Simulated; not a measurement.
## What moves the pressure of LaP?

```xyz
2
Lattice="0.0000 3.0125 3.0125 3.0125 0.0000 3.0125 3.0125 3.0125 0.0000" Properties=species:S:1:pos:R:3 pbc="T T T"
La    0.0000    0.0000    0.0000
P     3.0125    3.0125    3.0125
```

Atom numbers follow the list: La1, P2.

The cell is COD entry 1538844, as deposited and not checked against the literature; nothing was relaxed.

The calculation used an electronic-structure code, DFT, PBE, all-electron LAPW, scalar-relativistic.

The runs use a Γ-centred 10×10×10 k mesh, Fermi–Dirac smearing of 0.05 eV, basis error target 0.5 meV/atom, no spin polarisation.

Spin–orbit coupling is off unless a change turns it on.

In this reference run the pressure is 1.0 GPa (positive in compression). Each change below is made alone, on the same k mesh, with fractional coordinates held unless an atom is moved; x, y and z are the Cartesian axes.

Task: One change shifts the pressure by +1.3 GPa. Which?
A. functional r2scan
B. functional pbesol
C. volume scaled by 1.02
D. functional lda
E. z strained by +1 % at fixed volume
F. no relativity

Result: F. The others give: z strained by +1 % at fixed volume, 0.0 GPa; functional r2scan, +0.8 GPa; functional lda, -4.3 GPa; functional pbesol, -2.7 GPa; volume scaled by 1.02, -1.4 GPa.

Time and hardware: 7 timed runs behind this (inputs of 2 atoms) took 9.4 to 20 s of wall time each (median 10 s), on one thread (processor not recorded). The program was a development build.
